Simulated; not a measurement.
# How much do the gradients of InP with Sn replacing In depend on the method?

Cell: a supercell of InP (zinc blende type, F-43m) built from a structure deposited in the COD, with the ions relaxed around the defect (PBE).

Space group F-43m (No. 216); a = 17.5830 Å.

| site | Wyckoff | site symmetry | x | y | z |
| --- | --- | --- | --- | --- | --- |
| Sn | 4a | -43m | 0.0000 | 0.0000 | 0.0000 |
| In2 | 48h | ..m | 0.1670 | 0.0003 | 0.1670 |
| In5 | 16e | .3m | 0.3332 | 0.8332 | 0.1668 |
| In9 | 16e | .3m | 0.6666 | 0.6666 | 0.3334 |
| In15 | 24f | 2.mm | 0.5000 | 0.6667 | 0.5000 |
| P28 | 16e | .3m | 0.0839 | 0.9161 | 0.0839 |
| P29 | 24g | 2.mm | 0.2500 | 0.9167 | 0.2500 |
| P33 | 48h | ..m | 0.5833 | 0.7500 | 0.4167 |
| P41 | 16e | .3m | 0.4166 | 0.5834 | 0.4166 |
| P54 | 4c | -43m | 0.7500 | 0.2500 | 0.7500 |

One atom of each set is listed; the run and its k-mesh use a cell of 54 atoms with edges of 12.43, 12.43, 12.43 Å.

First run. Computed with an electronic-structure code: DFT, PBE, plane waves and PAW, scalar-relativistic, 420 eV cutoff, Γ-centred 2×2×2 k-points, Fermi–Dirac smearing 0.01 eV, cell charge -1.

```json
{"site": "Sn", "V_zz (10²¹ V/m²)": "0.00", "η": "–"}
{"site": "In2", "V_zz (10²¹ V/m²)": "1.59", "η": "0.26"}
{"site": "In5", "V_zz (10²¹ V/m²)": "0.15", "η": "0.00"}
{"site": "In15", "V_zz (10²¹ V/m²)": "-0.028", "η": "0.76"}
{"site": "P28", "V_zz (10²¹ V/m²)": "2.88", "η": "0.00"}
{"site": "P29", "V_zz (10²¹ V/m²)": "0.43", "η": "0.29"}
{"site": "P33", "V_zz (10²¹ V/m²)": "-0.038", "η": "0.83"}
{"site": "P41", "V_zz (10²¹ V/m²)": "-0.095", "η": "0.00"}
```

Second run. The same atoms and settings, except that the functional is r2SCAN and the cutoff is 500 eV.

**Question.** Given the first result, estimate the second.

**Answer.** 

```tsv
site	V_zz	η	change of V_zz
Sn	0.00	–	0.00
In2	1.56	0.44	-0.03
In5	0.13	0.00	-0.02
In15	-0.059	0.31	-0.03
P28	2.83	0.00	-0.05
P29	0.42	0.25	-0.01
P33	0.031	0.28	–
P41	-0.071	0.00	+0.02
```

The largest change of V_zz along a kept axis is on P28, from 2.88 to 2.83. The whole tensor moves most on In2, by 0.17 along its most changed direction. In per cent, |V_zz| changes by -2 on P (all sites that start above 2). Where |V_zz| stays above 0.1 and the axes keep their order, η moves most on In2, from 0.26 to 0.44. On P33 the largest principal value lies along another axis in the second run, so the two V_zz can't be compared directly. Other sites with |V_zz| of 0.02 or less aren't listed. Isomer shifts (Sn against SnO₂, from the density at the nucleus and a line fitted to measured compounds for each functional; the lines scatter by about 0.1 mm/s, so smaller changes between functionals mean little): Sn 2.18 → 2.25 mm/s.

The run isn't spin-polarised, and a state with spin may lie lower. The defect repeats with the cell of 54 atoms, so it feels its images: sites between two images don't show the values beside a lone defect, and zeros or small values of η there can come from the images' arrangement. The relaxation keeps the site symmetry -43m of the start, so the impurity can't leave its site; a distortion that would localise the partly filled state isn't explored. A uniform background compensates the cell's charge. The defect cell has no gap above 0.1 eV on its mesh, so the values can hang on the smearing and the k-mesh. Without spin–orbit coupling (the program notes it for In and Sn) the gradients can shift by some per cent, and by up to a factor of two, as the program warns.

Of two timed runs behind this (inputs of 54 atoms), the shorter needed 63 s of wall time and the longer 77 s, on 4 threads of Intel Xeon Platinum 8488C (Sapphire Rapids). Launch command: `dft run input.yaml --threads 4 --pin off --max-ram 8192MiB --backend cpu --events-out ev --progress --plain --runs-dir out`. The hosts were shared, so the times are rough. The program was a development build.
